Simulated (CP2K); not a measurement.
Ti2Pd:

```
Pd Ti
1.0
     5.48131    0.00000    0.00000
     3.73937    4.00772    0.00000
    -4.61034   -2.00386    2.18496
Pd Ti
1 2
Direct
  0.00000 0.00000 0.00000
  0.66000 0.66000 0.00000
  0.34000 0.34000 0.00000
```

Base run:

- Program: CP2K 2026.2
- Functional: PBEsol
- Dispersion: D4
- Potentials or basis: POTENTIAL_UZH Pd GTH-PBE-q18, Ti GTH-PBE-q12; TZVP-MOLOPT-PBE-GTH basis
- Density cutoff: 6803 eV
- k mesh: 12 × 12 × 12
- Occupations: fermi-dirac, width 0.05 eV
- Spin: no spin polarisation

Its results: band gap on the k mesh none (metal or under the smearing width); pressure -4.3 GPa; largest force 0.642 eV/Å.

Question: The run is repeated on the same cell with these changes: dispersion from D4 to D3(BJ). What comes out?

Answer: Band gap on the k mesh none (metal or under the smearing width); pressure -9.1 GPa; largest force 0.644 eV/Å.

Caveats: the potentials were made for another functional, which shifts forces and pressure; the basis of atomic orbitals isn't converged, which shifts pressures, moduli and gaps; pairwise dispersion overbinds metals, which lowers pressure and volume.

Wall time of the runs with 3 atoms in the input: PBEsol+D3(BJ) single point, 7.8 min; PBEsol+D4 single point, 7.9 min. They ran on one thread of Intel Xeon Platinum 8488C (Sapphire Rapids). The times give a sense of scale, and aren't a controlled comparison. The hosts were shared with other jobs, which can slow a run.
